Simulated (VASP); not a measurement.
Runs of VASP 6.6.1 on HfB. It takes space group Fm-3m (No. 225, cubic). Conventional cell: a = 4.620 Å, b = 4.620 Å, c = 4.620 Å, α = 90.00°, β = 90.00°, γ = 90.00°. Around Hf (site symmetry m-3m) lie 6 B at 2.31 Å. B (site symmetry m-3m) has 6 Hf at 2.31 Å as nearest neighbours. 

| task | level | potentials or basis | spin | cell | k mesh | cutoff (eV) | smearing | other keys | mesh quality | gap on the mesh (eV) | pressure (GPa) |
| --- | --- | --- | --- | --- | --- | --- | --- | --- | --- | --- | --- |
| single point | PBE | VASP PAW PBE potentials, release 64 (Hf_sv_GW, B_GW) | off | as given | 5 × 5 × 5 | 500 | gaussian 0.02 eV | - | coarse | none | 31.6 |
| relaxation of cell and atoms | BLYP+D3 | VASP PAW PBE potentials, release 64 (Hf_pv, B) | off | relaxed | 10 × 10 × 10 | 600 | fermi-dirac 0.05 eV | - | not flagged | none | -0.1 |
| single point | PBE | VASP PAW PBE potentials, release 64 (Hf_sv_GW, B_GW) | off | as given | 6 × 6 × 6 | 500 | gaussian 0.02 eV | - | coarse | none | 30.6 |
| atomic charges | SCAN | VASP PAW PBE potentials, release 64 (Hf_pv, B_s) | SOC, no magnetisation | as given | 7 × 7 × 7 | 400 | tetrahedron | LREAL = Auto | not flagged | - | 25.1 |
| optical spectrum | PBEsol | VASP PAW PBE potentials, release 64 (Hf_pv, B) | off | as given | 10 × 10 × 10 | 520 | gaussian 0.02 eV | - | not flagged | none | (a) |

Problem. Fill in the values left out.

Solution. (a) 24.0.

Caveats: some runs use coarse meshes; the pressure on the cell as given is tens of GPa (some runs); so large a pressure means that the cell lies far from this level's equilibrium, or that cutoff or potentials fall short (some runs); the potentials were made for another functional, which shifts forces and pressure (some runs); the PAW data sets were made with another functional, which shifts forces and pressure a little (some runs); pairwise dispersion overbinds metals, which lowers pressure and volume (some runs); spectra need much finer meshes, so this one isn't converged (some runs); independent-particle spectra lack excitons (some runs).

A k mesh can miss the band edges, and rows without SOC leave out spin-orbit coupling on Hf.

A gap of «none» marks a metal or a gap under the smearing width.

The runs don't all hold the same shells in valence.

Time and hardware: 5 timed runs behind this (inputs of 2 atoms) took 3.4 to 96 s of wall time each (median 11 s), on one MPI rank of various AMD EPYC and Intel Xeon processors. Of these: PBE single point (2 runs), 3.4 to 7.5 s each; BLYP+D3 cell relaxation, 56 s. Launch command of the longest: `mpirun -np 1 vasp_ncl > vasp.out`. Each time covers all that its run computed. The hosts were shared with other jobs.
